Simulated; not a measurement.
A calculation with the unnamed code. Plane-wave DFT: natural occupations of the f shells on orthogonalised atomic orbitals at the end of the run, rising, by spin; atoms or cell relaxed as the task says.

```
cell
1.0
     7.0318    0.0000    0.0000
     0.0000    7.0318    0.0000
     0.0000    0.0000    7.0318
Al Cu Gd
3 12 3
Direct
  0.9950 0.9822 0.5067
  0.7311 0.4300 0.9138
  0.2881 0.1592 0.8199
  0.3548 0.7308 0.5690
  0.3196 0.0507 0.5388
  0.8367 0.7488 0.1524
  0.2281 0.3837 0.4558
  0.9798 0.3799 0.6294
  0.9862 0.3859 0.2215
  0.3011 0.0658 0.1269
  0.8840 0.7500 0.7793
  0.5623 0.0948 0.3854
  0.6031 0.5660 0.1456
  0.5083 0.8055 0.8195
  0.6544 0.7902 0.4609
  0.2599 0.5702 0.9381
  0.7138 0.0498 0.0070
  0.6500 0.4307 0.4879
```

Starting moments (μB): Gd number 1 7.73, Gd number 2 7.73, Gd number 3 7.73; others 0.

| quantity | value |
| --- | --- |
| cell charge | 0 e |
| spin | collinear |
| scf start | atoms |
| lower state search | off |
| functional | PBE |
| wave cutoff | 420 eV |
| k mesh | 1, 1, 1 |
| k shift | 0, 0, 0 mesh steps |
| gaussian smearing | 0.1 eV |
| task | relax atoms |

Results:

```csv
shell atom,shell element,shell spin,shell occupation 1 (e),shell occupation 2 (e),shell occupation 3 (e),shell occupation 4 (e),shell occupation 5 (e),shell occupation 6 (e),shell occupation 7 (e)
16,Gd,up,1,1,1,1,1,1,1
16,Gd,down,0.01,0.01,0.01,0.01,0.02,0.03,0.06
17,Gd,up,1,1,1,1,1,1,1
17,Gd,down,0,0.01,0.01,0.01,0.02,0.02,0.04
18,Gd,up,1,1,1,1,1,1,1
18,Gd,down,0.01,0.01,0.01,0.02,0.02,0.02,0.03
```

Caveats: Gd without a U keeps its half-filled shell, but its 4f levels lie too near the Fermi level; coarse k mesh; forces loosely converged; occupations loosely converged; open f or d shells may hold a state above the lowest; state may not be the lowest.

Wall time of the runs: PBE relaxation (18 atoms), 28 s; PBE cell relaxation (6 atoms), 99 s. They ran on 8 threads of Arm Neoverse V1. Launch command: `dft run input.yaml --threads 8 --pin off --max-ram 14336MiB --backend cpu --events-out ev --progress --plain --runs-dir out`. The times give a sense of scale, and aren't a controlled comparison. The hosts were shared, and the program was a development build.
